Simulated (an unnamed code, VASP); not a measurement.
**Al8H23O (a cell with a defect): VASP beside the unnamed code**

INCAR

```
SYSTEM = Al8H23O
PREC = Accurate
ENCUT = 520
EDIFF = 1E-8
ISMEAR = -1
SIGMA = 0.01
LREAL = Auto
LASPH = .True.
NELM = 150
ALGO = Fast
ISIF = 2
LWAVE = .False.
LCHARG = .False.
ISPIN = 2
MAGMOM = 0 0 0 0 0 0 0 0 1 0 0 0 0 0 0 0 0 0 0 0 0 0 0 0 0 0 0 0 0 0 0 0
LORBIT = 11
GGA = PE
LEFG = .True.
NBANDS = 52
```

File KPOINTS:

```
Automatic mesh
0
Gamma
  3 3 3
  0 0 0
```

POSCAR

```
Al8H23O
1.0
   -4.4308991506     -2.5581808173      3.9248000000
    4.4308991506     -2.5581808173      3.9248000000
    0.0000000000      5.1163616347      3.9248000000
Al O H
8 1 23
Direct
    0.0000000000      0.0000000000      0.0000000000
    0.5000000000      0.5000000000      0.0000000000
    0.5000000000      0.0000000000      0.5000000000
    0.0000000000      0.5000000000      0.5000000000
    0.5000000000      0.5000000000      0.5000000000
    0.0000000000      0.0000000000      0.5000000000
    0.0000000000      0.5000000000      0.0000000000
    0.5000000000      0.0000000000      0.0000000000
    0.4360000000      0.5640000000      0.7500000000
    0.9360000000      0.0640000000      0.7500000000
    0.9360000000      0.5640000000      0.2500000000
    0.4360000000      0.0640000000      0.2500000000
    0.7500000000      0.4360000000      0.5640000000
    0.2500000000      0.9360000000      0.5640000000
    0.2500000000      0.4360000000      0.0640000000
    0.7500000000      0.9360000000      0.0640000000
    0.5640000000      0.7500000000      0.4360000000
    0.0640000000      0.2500000000      0.4360000000
    0.0640000000      0.7500000000      0.9360000000
    0.5640000000      0.2500000000      0.9360000000
    0.5640000000      0.4360000000      0.2500000000
    0.0640000000      0.9360000000      0.2500000000
    0.0640000000      0.4360000000      0.7500000000
    0.5640000000      0.9360000000      0.7500000000
    0.2500000000      0.5640000000      0.4360000000
    0.7500000000      0.0640000000      0.4360000000
    0.7500000000      0.5640000000      0.9360000000
    0.2500000000      0.0640000000      0.9360000000
    0.4360000000      0.2500000000      0.5640000000
    0.9360000000      0.7500000000      0.5640000000
    0.9360000000      0.2500000000      0.0640000000
    0.4360000000      0.7500000000      0.0640000000
```

Input for the unnamed code:

```yaml
crystal:
  lattice:
    - [-4.4308991506, -2.5581808173, 3.9248]
    - [4.4308991506, -2.5581808173, 3.9248]
    - [0.0, 5.1163616347, 3.9248]
  atoms:
    - { symbol: Al, position: [0.0, 0.0, 0.0] }
    - { symbol: Al, position: [0.5, 0.5, 0.0] }
    - { symbol: Al, position: [0.5, 0.0, 0.5] }
    - { symbol: Al, position: [0.0, 0.5, 0.5] }
    - { symbol: Al, position: [0.5, 0.5, 0.5] }
    - { symbol: Al, position: [0.0, 0.0, 0.5] }
    - { symbol: Al, position: [0.0, 0.5, 0.0] }
    - { symbol: Al, position: [0.5, 0.0, 0.0] }
    - { symbol: O, position: [0.436, 0.564, 0.75], spin: 1.0 }
    - { symbol: H, position: [0.936, 0.064, 0.75] }
    - { symbol: H, position: [0.936, 0.564, 0.25] }
    - { symbol: H, position: [0.436, 0.064, 0.25] }
    - { symbol: H, position: [0.75, 0.436, 0.564] }
    - { symbol: H, position: [0.25, 0.936, 0.564] }
    - { symbol: H, position: [0.25, 0.436, 0.064] }
    - { symbol: H, position: [0.75, 0.936, 0.064] }
    - { symbol: H, position: [0.564, 0.75, 0.436] }
    - { symbol: H, position: [0.064, 0.25, 0.436] }
    - { symbol: H, position: [0.064, 0.75, 0.936] }
    - { symbol: H, position: [0.564, 0.25, 0.936] }
    - { symbol: H, position: [0.564, 0.436, 0.25] }
    - { symbol: H, position: [0.064, 0.936, 0.25] }
    - { symbol: H, position: [0.064, 0.436, 0.75] }
    - { symbol: H, position: [0.564, 0.936, 0.75] }
    - { symbol: H, position: [0.25, 0.564, 0.436] }
    - { symbol: H, position: [0.75, 0.064, 0.436] }
    - { symbol: H, position: [0.75, 0.564, 0.936] }
    - { symbol: H, position: [0.25, 0.064, 0.936] }
    - { symbol: H, position: [0.436, 0.25, 0.564] }
    - { symbol: H, position: [0.936, 0.75, 0.564] }
    - { symbol: H, position: [0.936, 0.25, 0.064] }
    - { symbol: H, position: [0.436, 0.75, 0.064] }
magnetization:
  spin_polarized: true
kpoints:
  mp_grid: { grid: [3, 3, 3] }
scf:
  occupations: { method: fermi_dirac, width: 0.01 }
hamiltonian:
  xc: pbe
  pseudopotentials: { kind: paw }
output:
  forces: true
  stress: true
  populations: true
  efg:
    quadrupole_moments_barn: { Al: 0.1466, O: -0.02558, H: 0.00285783 }
    contact_densities: true
```

Alike in both runs: task electric field gradients; functional PBE; k mesh 3 × 3 × 3; occupations fermi-dirac, width 0.01 eV; collinear spin.

|  | VASP | unnamed code |
| --- | --- | --- |
| version | VASP 6.6.1 | unnamed code |
| potentials or method | VASP PAW PBE potentials, release 64 (Al, O, H) | plane-wave PAW, scalar-relativistic |
| plane-wave cutoff (eV) | 520 | 420 |
| valence electrons in the cell | 53 | 53 |

The unnamed code gave:

* pressure (GPa): 4.0
* largest component of the traceless stress (GPa): 1.40
* rms of the force components (eV/Å): 0.178
* net moment per atom (μB): 0.03
* size of the moment on the site where the two differ most (μB): 0.28
* Vzz of the field gradient on the site that differs most (V/Å²): 64.5

Problem. What did VASP give for the same quantities?

Solution. Pressure (GPa): 3.8; largest component of the traceless stress (GPa): 1.45; rms of the force components (eV/Å): 0.184; net moment per atom (μB): 0.03; size of the moment on the site where the two differ most (μB): 0.29; Vzz of the field gradient on the site that differs most (V/Å²): 69.8.

Site moments also hang on the region over which each program counts them. Atom by atom the forces differ by 0.008 eV/Å (rms over components). The functional is the same, so the differences come from potentials, cutoffs and numerics.

How long it took:

|  | VASP | unnamed code |
| --- | --- | --- |
| wall time | not given | 39 s |
| run on | 1 core | 1 thread |
| processor | Intel Xeon 6975P-C (Granite Rapids) | Intel Xeon Platinum 8488C (Sapphire Rapids) |
| launch command | `mpirun -np 1 vasp_std > vasp.out` | `dft run input.yaml --threads 1 --pin off --max-ram 2560MiB --backend cpu --events-out ev --progress --plain --runs-dir out` |

Each run was timed once on a host shared with other jobs, which can slow it. A time includes anything else that the run computed. The unnamed code was a development build. These times show the scale of the cost.
